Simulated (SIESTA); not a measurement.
**SiO2 under changes of volume**

One of the cells (12.878 Å³/atom); the others are scaled copies at fixed shape and fractional positions:

```
Si O
1.0
     4.94752    0.00000    0.00000
    -2.47376    4.28468    0.00000
     0.00000    0.00000    5.46727
Si O
3 6
Cartesian
  2.3199 0.0000 1.8224
  -1.1600 2.0091 3.6448
  1.3138 2.2755 0.0000
  2.7831 2.5134 4.8209
  3.2589 0.6177 2.9985
  1.3793 1.1535 1.1761
  -1.0945 3.1311 2.4688
  0.7851 3.6669 0.6464
  0.3093 1.7713 4.2912
```

The cell comes from a database or a generator and needn't be the stable form of this composition.

```yaml
Program: SIESTA 5.4.2
Functional: PBE
Potentials_or_basis: PseudoDojo 0.4 standard (PBE files)
Basis: DZP (energy shift 0.003 Ry)
Grid_cutoff: 800 Ry
Energy_shift: 0.003 Ry
k_mesh: 6 × 6 × 5
Occupations: fermi-dirac, width 0.05 eV
Spin: no spin polarisation
```

```tsv
volume (Å³/atom)	energy over the lowest point (meV/atom)	pressure (GPa)	gap on the mesh (eV)	largest force (eV/Å)
11.868	79.99	21.6	6.53	1.428
12.120	50.11	16.5	6.37	1.146
12.373	27.89	11.8	6.20	0.890
12.878	3.44	3.9	5.86	0.443
13.130	0.00	0.5	5.69	0.251
13.383	?	?	?	?
```

Problem. What does the run at 13.383 Å³/atom give?

Solution. Energy over the lowest point 1.80 meV/atom; pressure -2.7 GPa; gap on the mesh 5.51 eV; largest force 0.107 eV/Å.

Worked out: A Birch-Murnaghan fit of order 3 (a polynomial in V^(-2/3)) to the other rows has its minimum at 13.17 Å³/atom, just outside them, with B0 = V·E''(V) = 165 GPa and B' = 4.3 at fixed shape and positions, which overstates the stiffness. It gives 1.60 meV/atom at 13.383 Å³/atom, against the run's 1.80, and -dE/dV = -2.5 GPa, against -2.7. A straight line through the other rows of the gap, of slope -8.35 eV per unit of ln V, extrapolates to 5.54 eV, against the run's 5.51.

Energies are extrapolated to zero smearing.

Caveats: an odd mesh through Γ misses points on the zone boundary, where band edges often lie; the basis of atomic orbitals isn't converged, which shifts pressures, moduli and gaps; forces of over 1 eV/Å show positions far from the minimum, so gaps and moduli don't describe the material at rest (some runs).

Run times: 6 timed runs behind this (PBE single point; inputs of 9 atoms) took 95 s to 1.8 min of wall time each (median 99 s), on one thread of Arm Neoverse V2. Launch command of the longest: `siesta < SiO2.fdf > SiO2.out 2>&1`. The hosts were shared with other jobs.
